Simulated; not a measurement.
**From the elastic tensor of TaRu at 6 GPa (stress–strain coefficients) to moduli and sound speeds**

All numbers below come from an electronic-structure code, DFT PBE, scalar-relativistic, plane waves, PAW. Settings: 420 eV plane-wave cutoff, Γ-centred 14×14×12 mesh, Fermi-Dirac smearing of 0.15 eV. No spin polarisation.

It takes space group P4/mmm (No. 123, tetragonal). The conventional cell has a = 3.038 Å, b = 3.038 Å, c = 3.391 Å, α = 90.00°, β = 90.00°, γ = 90.00°. Ta (site symmetry 4/mmm) has 8 Ru at 2.74 Å and 4 Ta at 3.04 Å as nearest neighbours. Around Ru (site symmetry 4/mmm) lie 8 Ta at 2.74 Å and 4 Ru at 3.04 Å.

In a metal, frequencies and elastic constants depend on the k mesh and the smearing, soft modes and shear constants most. Spin–orbit coupling is left out, which can shift energies with elements as heavy as these. Other phases may be more stable at this pressure.

Relaxed-ion constants (GPa, on the Cartesian axes of the calculation):
```
402.0 202.5 228.6   0.0   0.0   0.0
202.5 402.0 228.6   0.0   0.0   0.0
228.5 228.5 367.4   0.0   0.0   0.0
  0.0   0.0   0.0  78.7   0.0   0.0
  0.0   0.0   0.0   0.0  78.7   0.0
  0.0   0.0   0.0   0.0   0.0  73.6
```

Density 14.963 g/cm³; 2 atoms in 31.30 Å³.

The values that follow are for a polycrystal of randomly turned grains, by Hill's mean where one number stands.

```
Bulk modulus, Voigt / Reuss / Hill          : 276.7 / 276.7 / 276.7 GPa
Shear modulus, Voigt / Reuss / Hill         : 80.3 / 79.2 / 79.8 GPa
Young's modulus                             : 218 GPa
Poisson ratio                               : 0.369
Pugh ratio B/G                              : 3.47
Universal anisotropy index                  : 0.07
Longitudinal and transverse sound speeds    : 5060 and 2309 m/s
Debye temperature from the mean sound speed : 310 K
```

Cost: 1 run of about 3.6 core-minutes, on Arm Neoverse V2 (shared hosts).

TaRu at this pressure strongly resists compression but is much softer in shear, with a bulk modulus of 276.7 GPa against a shear modulus of 79.8 GPa. Partly filled Ta and Ru d bands give strong cohesion and hence the high bulk modulus. C12 and C13 lie far above C66 and C44, which points to metallic bonding with little resistance to bond bending.

The cell is a B2 lattice stretched along c, a distortion usually attributed to a band Jahn–Teller mechanism. It leaves only a weak mark on the elasticity: C33 is below C11, but the larger C13 offsets this under hydrostatic load, so the axes shorten at almost the same relative rate and the Voigt and Reuss bulk moduli coincide.

The tensor is positive definite, so the tetragonal cell is stable against small homogeneous strains, including the shears that would make it monoclinic. The high Pugh ratio suggests ductility but doesn't establish it, since dislocation mobility and grain-boundary cohesion in an ordered alloy lie outside the elastic constants.
